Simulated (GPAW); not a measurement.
SnS2 (Berndtite-2T):

```xyz
3
Lattice="3.6390 0.0000 0.0000 -1.8195 3.1515 0.0000 0.0000 0.0000 5.8680" Properties=species:S:1:pos:R:3 pbc="T T T"
Sn    0.0000    0.0000    0.0000
S     1.8195    1.0505    4.4010
S     0.0000    2.1010    1.4670
```

Base run:

* Program: GPAW 26.7.0
* Functional: BP86
* Potentials or basis: PAW data sets generated in the run's folder for this functional
* Cutoff: 600 eV
* Basis: pw
* k mesh: 6 × 6 × 3
* Occupations: fermi-dirac, width 0.05 eV
* Spin: spin-orbit coupling, no magnetisation

Its results: band gap on the k mesh 1.39 eV, indirect (least direct gap 1.89 eV); pressure 4.6 GPa; largest force 0.250 eV/Å.

Problem. The run is repeated on the same cell with these changes: functional from BP86 to revPBE; potentials or basis from PAW data sets generated in the run's folder for this functional to the program's PAW data sets (release 1.2.1) made for this functional. What comes out?

Solution. Band gap on the k mesh 1.50 eV, indirect (least direct gap 2.07 eV); pressure 5.5 GPa; largest force 0.226 eV/Å.

Caveats: spin-orbit coupling was added after a scalar SCF, so levels and gaps hold it while energy, forces, pressure and moments don't; this program's spin-orbit splittings come out too wide for heavy elements; this functional lacks dispersion, which binds the layers, so the pressure and a relaxed spacing across them are unreliable (some runs).

Wall-clock times with 3 atoms in the input: revPBE band structure, 91 s; BP86 band structure, 93 s. They ran on one thread of Arm Neoverse V1. Each time covers all that its run computed. The hosts were shared, so the times are rough.
